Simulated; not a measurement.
**Point defect: Mn on a Ca site in CaO**

Computed with an electronic-structure code, DFT PBE, scalar-relativistic, plane waves, PAW. (420 eV cutoff, 2×2×2 k-mesh, shifted by half a step, Gaussian smearing of 0.01 eV, collinear spin)

Host crystal, relaxed:

```cif
data_structure
_symmetry_space_group_name_H-M 'P 1'
_symmetry_Int_Tables_number 1
_cell_length_a 3.4159
_cell_length_b 3.4159
_cell_length_c 3.4159
_cell_angle_alpha 60.000
_cell_angle_beta 60.000
_cell_angle_gamma 60.000
_cell_volume 28.18
loop_
_atom_site_label
_atom_site_type_symbol
_atom_site_fract_x
_atom_site_fract_y
_atom_site_fract_z
_atom_site_occupancy
Ca1 Ca 0.00000 0.00000 0.00000 1
O1 O 0.50000 0.50000 0.50000 1
```

Supercell of 32 atoms, rows in host cell vectors: 1 -3 1; -3 1 1; 1 1 -3. Atoms relax at the host's cell, keeping the symmetry that the supercell leaves at the site. The cell is small, so energies carry finite-size errors of tenths of an eV. The host's Kohn–Sham gap is 3.66 eV. Atoms are taken from and returned to the elements' standard states. Charged cells are corrected for image charges with the computed static dielectric tensor (mean 16.7) and aligned with the host's potential at far atoms (alignment terms reach 0.15 eV; the program doubts the alignment in some charges, where it is up to 0.15 eV). No band-filling term is added, and the Fermi level counts from the host's valence band top.

Defect: Mn on a Ca site set at (0.000, 0.000, 0.000) of the host cell. Before relaxation its nearest neighbours are 6 O at 2.42 Å.

```tsv
charge	E_f at the valence band top (eV)	over the neutral state (eV)	moment (μB)	largest move (Å)	atoms near the site
+1	2.42	-1.26	4.00	0.21	6 O at 2.21 Å
0	3.68	0.00	5.00	0.05	6 O at 2.37 Å
-1	7.50	3.81	4.00	0.03	6 O at 2.42 Å
```

Among the charges computed the stable one is +1 at the valence band top, changing to 0 at 1.26 eV. In charge -1 the extra carrier would gain by moving to a band edge of the host, so it isn't bound in the gap. In charge +1, -1 the cell has partly filled bands: a level of the defect may be part filled, the carrier may sit in the host's bands, or levels may cross between the k points, so transitions that involve it are doubtful.

Timing: 7 of the runs behind this needed 3.3 to 96 s of wall time each (median 41 s), on 1 to 10 threads of various Arm Neoverse and Intel Xeon processors (where recorded). Of these: PBE single point, 3.3 s on 4 threads; PBE relaxation (3 runs), 41 to 59 s each on 4 threads. Launch command of the longest: `dft run input.yaml --threads 10 --pin off --max-ram 40960MiB --backend cpu --events-out ev --progress --plain --runs-dir out`. This isn't a like-for-like benchmark. Some machines were shared, and the program was a development build.
